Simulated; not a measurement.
The system is Mo2N.

```
CELL_PARAMETERS angstrom
-2.10000 2.10000 4.00000
2.10000 -2.10000 4.00000
2.10000 2.10000 -4.00000
ATOMIC_POSITIONS crystal
Mo 0.74200 0.74200 0.00000
Mo 0.49200 0.99200 0.50000
Mo 0.00800 0.50800 0.50000
Mo 0.25800 0.25800 0.00000
N 0.75000 0.25000 0.50000
N 0.00000 0.00000 0.00000
```

- Program: an electronic-structure code
- Task: relaxation of cell and atoms
- Functional: r2SCAN
- Potentials or basis: built-in PAW
- Cutoff: 500 eV (not typed: the program's choice for these potentials)
- k mesh: 9 × 9 × 9
- Occupations: fermi-dirac, width 0.05 eV
- Spin: no spin polarisation

At the start: volume 11.76 Å³/atom.

Where does the relaxation end?

It ends after 6 steps and the volume is 11.96 Å³/atom (+1.7 %); space group I4_1/amd (No. 141, to 0.05 Å).

Step by step:
```
step  energy change (eV)  largest force (eV/Å)  volume (Å³)
   1              0.0000                0.5242        70.56
   2             -0.0640                0.1950        72.29
   3             -0.0703                0.1831        71.33
   4             -0.0767                0.0054        71.76
   5             -0.0768                0.0020        71.73
   6             -0.0775                0.0018        71.73
```

Final structure:
```
Mo N
1.0
    -2.12831    2.12831    3.95910
     2.12831   -2.12831    3.95910
     2.12831    2.12831   -3.95910
Mo N
4 2
Direct
  0.73621 0.73621 0.00000
  0.48621 0.98621 0.50000
  0.01379 0.51379 0.50000
  0.26379 0.26379 0.00000
  0.75000 0.25000 0.50000
  0.00000 0.00000 0.00000
```

Caveat: the plane-wave basis is chosen anew once the cell has moved, so the energies of steps on either side of that aren't comparable; the PAW data sets come from PBE, with cores solved anew for the run's functional, which leaves a small shift of forces and pressure.

The r2SCAN cell relaxation behind this (6 atoms in its input) took 92 s on 2 threads of Arm Neoverse V1, with a peak memory of 0.78 GiB. The command was `dft run input.yaml --threads 2 --pin off --max-ram 5632MiB --backend cpu --events-out ev --progress --plain --runs-dir out`. The host was shared, and the program was a development build.
